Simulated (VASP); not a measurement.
Wanted: the native input for a VASP 6.6.1 run.

| Quantity | Value |
| --- | --- |
| Task | relaxation of cell and atoms |
| Functional | PBE |
| Dispersion | ULG |
| Potentials or basis | VASP PAW PBE potentials, release 64 (Ge_d, Sc_sv) |
| Cutoff | 600 eV |
| k mesh | 7 × 7 × 7 |
| Occupations | fermi-dirac, width 0.02 eV |
| Spin | no spin polarisation |
| Further INCAR settings | ALGO = Fast; EDIFF = 1e-07; NBANDS = 29; IBRION = 2; EDIFFG = -0.01; NSW = 40; ISIF = 3 |

The structure of ScGe lies in POSCAR:

```
ScGe
1.0
    2.0048454203     -5.0508365081      0.0000000000
    2.0048454203      5.0508365081      0.0000000000
    0.0000000000      0.0000000000      3.7749544100
Ge Sc
2 2
Direct
    0.4104928300      0.5895071700      0.7500000000
    0.5895071700      0.4104928300      0.2500000000
    0.1369907300      0.8630092700      0.7500000000
    0.8630092700      0.1369907300      0.2500000000
```

The cell comes from a database or a generator and needn't be the stable form of this composition.

These files were run (other wordings do the same):

INCAR

```
SYSTEM = ScGe
  PREC = Accurate
  ENCUT = 600
  EDIFF = 1E-7
  ISMEAR = -1
  SIGMA = 0.02
  LREAL = .FALSE.
  LASPH = .TRUE.
  NELM = 80
  ALGO = Fast
  ISIF = 3
  LWAVE = .FALSE.
  LCHARG = .FALSE.
  GGA = PE
  IVDW = 3
  IBRION = 2
  NSW = 40
  EDIFFG = -0.01
  NBANDS = 29
```

KPOINTS

```
Automatic mesh
0
G
  7 7 7
  0 0 0
```

Potentials or basis: VASP PAW PBE potentials, release 64 (Ge_d, Sc_sv).

Launch:

```sh
$ cat potpaw_PBE.64/Ge_d/POTCAR potpaw_PBE.64/Sc_sv/POTCAR > POTCAR
$ mpirun -np 1 vasp_std > vasp.out
```

Results of the run:

```
Relaxed volume                         : 19.13 Å³/atom
Relaxed cell                           : a = 5.431 Å, b = 5.431 Å, c = 3.787 Å, α = 90.00°, β = 90.00°, γ = 136.76°
Space group after relaxing (to 0.05 Å) : Cmcm (No. 63)
Energy gained by relaxing              : 0.3 meV/atom
Ionic steps                            : 7
Pressure after relaxing                : 0.0 GPa
Largest force after relaxing           : 0.004 eV/Å
Band gap on the k mesh                 : none (metal or under the smearing width)
Dispersion energy per atom             : -0.114 eV
```

Caveat: atom-pairwise D2, TS and ULG terms overbind metals; pairwise dispersion overbinds metals, which lowers pressure and volume.

Wall time 11 min on 1 thread of Intel(R) Xeon(R) Platinum 8488C (Sapphire Rapids), with other jobs on the host, peak memory 0.37 GiB.
